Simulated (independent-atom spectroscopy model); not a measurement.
MnS₂: calculated X-ray and electron spectroscopy data

Density 3.49 g/cm³ (from a cell in the Crystallography Open Database); formula mass 119 g/mol; mass fractions Mn 46.1 %, S 53.9 %.

**Photoelectron survey.** Simulated without chemical shifts from Dirac-Slater cross sections, dipole angular factors and TPP-2M paths; analyser transmission is flat. The TPP-2M gap parameter is set to 0, which shortens the paths if the solid is an insulator. Listed are full shells bound by more than 14 eV, with kinetic energy above 150 eV and area above 1 % of the strongest (a doublet is listed only if both partners pass the cuts on binding and kinetic energy, and then whole if its stronger partner passes 1 %); Auger lines and the 2s levels of N, O and F are left out, and shallow levels are bands in real solids.

Conditions: photon energy 1486.7 eV, 54.7° between source and analyser.

```tsv
binding energy (eV)	assignment	relative intensity
47.2	Mn 3p	23.8
82.3	Mn 3s	11.1
162.5	S 2p3/2	34.8
163.6	S 2p1/2	17.8
230.9	S 2s	43.8
638.7	Mn 2p3/2	100.0
649.9	Mn 2p1/2	51.3
769.1	Mn 2s	42.4
```

**Photon attenuation.** Computed as the mass-weighted sum of elemental attenuation coefficients from the Elam tables.

```csv
hν (keV),μ/ρ (cm²/g),half-value layer (mm),photo (%),coherent (%),incoherent (%)
2.99,952.7,0.00208,99.7,0.3,0.0
17.48,20.51,0.0968,97.2,2.2,0.6
20,14.01,0.142,96.4,2.7,0.9
30,4.434,0.448,92.3,4.6,3.1
40,1.994,0.996,86.5,6.4,7.1
50,1.106,1.80,79.1,8.0,13.0
122.1,0.2037,9.75,27.1,8.9,64.1
140.5,0.1761,11.3,20.2,7.9,71.9
196,0.1360,14.6,9.4,5.4,85.2
368,0.09788,20.3,2.0,2.2,95.8
```

**Electron mean free paths.** Computed with TPP-2M (inelastic) and free-atom Dirac partial waves (elastic, transport); the effective attenuation length for overlayers is L = λ(1 − 0.738 ω) with albedo ω = λ/(λ + λ_tr). The TPP-2M gap parameter is set to 0, which shortens the paths if the solid is an insulator. Both formulas are extrapolated above 2 keV.

TPP-2M valence count per formula unit: 19; free-electron plasmon energy 21.5 eV.

```
energy (eV)  inelastic λ (nm)  elastic (nm)  transport (nm)  albedo  attenuation length (nm)
        200             0.716         0.490            1.29   0.357                    0.528
        700              1.64         0.974            5.71   0.223                     1.37
       1400              2.79          1.50            15.2   0.155                     2.47
       2000              3.70          1.90            25.8   0.125                     3.36
       2450              4.36          2.19            35.3   0.110                     4.01
       6740              10.1          4.67             180   0.053                     9.72
       8000              11.7          5.35             239   0.047                     11.3
      10000              14.1          6.38             347   0.039                     13.7
```

**X-ray optical constants.** Calculated from Henke scattering factors for independent atoms, n = 1 − δ + iβ; rough below about 100 eV and near edges. The attenuation length counts photoabsorption alone, and no critical angle is given where β exceeds 0.3 δ.

```
hν (eV)          δ          β  attenuation length (μm)  critical angle (°)
  183.3  6.780e-03  9.532e-03                   0.0565                   –
    184  6.819e-03  9.453e-03                   0.0567                   –
  676.8  1.101e-03  6.046e-04                    0.241                   –
 1253.6  4.218e-04  7.888e-05                    0.998                1.66
   2820  8.290e-05  1.350e-05                     2.59               0.738
 8047.8  1.073e-05  7.390e-07                     16.6               0.265
 9251.7  8.184e-06  4.417e-07                     24.1               0.232
  10000  7.019e-06  3.303e-07                     29.9               0.215
  13500  3.855e-06  1.057e-07                     69.1               0.159
17479.3  2.294e-06  3.894e-08                      145               0.123
```

The total electron density is 1.01 per Å³.
